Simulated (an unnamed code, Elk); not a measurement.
How settings move the results for ZrPt

```
Zr Pt
1.0
     3.36011    0.00000    0.00000
     0.00000    3.36011    0.00000
     0.00000    0.00000    3.36011
Zr Pt
1 1
Direct
  0.50000 0.50000 0.50000
  0.00000 0.00000 0.00000
```

Atoms are numbered in the order listed.

The cell is the one relaxed in the Materials Project (mp-11554), not relaxed further here; entries there can be hypothetical.

No spin–orbit coupling, which matters for the heavy atoms here.

Sphere radii of the base run: Zr 2.44, Pt 2.63 bohr.

Level of theory: DFT, PBE, all-electron APW+lo, Dirac cores, scalar-relativistic bands in Elk 11.2.3 with local patches.

Settings: a Γ-centred 10×10×10 k mesh, Fermi–Dirac smearing of 0.0544 eV, R·Kmax = 8 on the mean sphere radius, lmax = 10, no spin polarisation; the unnamed code's LAPW agrees with Elk's plain run of this crystal in finding no gap (where the two part, Elk's levels and gaps are left out). One setting is then changed at a time.

```json
{"smearing": "Fermi–Dirac 0.0544 eV (base)", "free energy less the base's (meV/atom)": "0.0", "Zr1 1s below the Fermi level (eV)": "17812.40", "charge in the sphere of Zr1 (e)": "37.483", "loops": "19", "basis size at Γ": "198"}
{"smearing": "Gaussian 0.0544 eV", "free energy less the base's (meV/atom)": "?", "Zr1 1s below the Fermi level (eV)": "17812.40", "charge in the sphere of Zr1 (e)": "37.483", "loops": "19", "basis size at Γ": "198"}
{"smearing": "Fermi–Dirac 0.136 eV", "free energy less the base's (meV/atom)": "?", "Zr1 1s below the Fermi level (eV)": "17812.36", "charge in the sphere of Zr1 (e)": "37.487", "loops": "19", "basis size at Γ": "198"}
```

Task: Fill in "free energy less the base's (meV/atom)" for the row "Fermi–Dirac 0.136 eV".

Result: -24.7.

Task: Give the missing entry: row "Gaussian 0.0544 eV", column "free energy less the base's (meV/atom)".

Result: 3.6.

Wall time of the runs with 2 atoms in the input: unnamed code, 38 s. They ran on one thread of various Arm Neoverse and Intel Xeon processors (where recorded). Each time covers all that its run computed. Some hosts were shared, so the times are rough. The unnamed code was a development build.
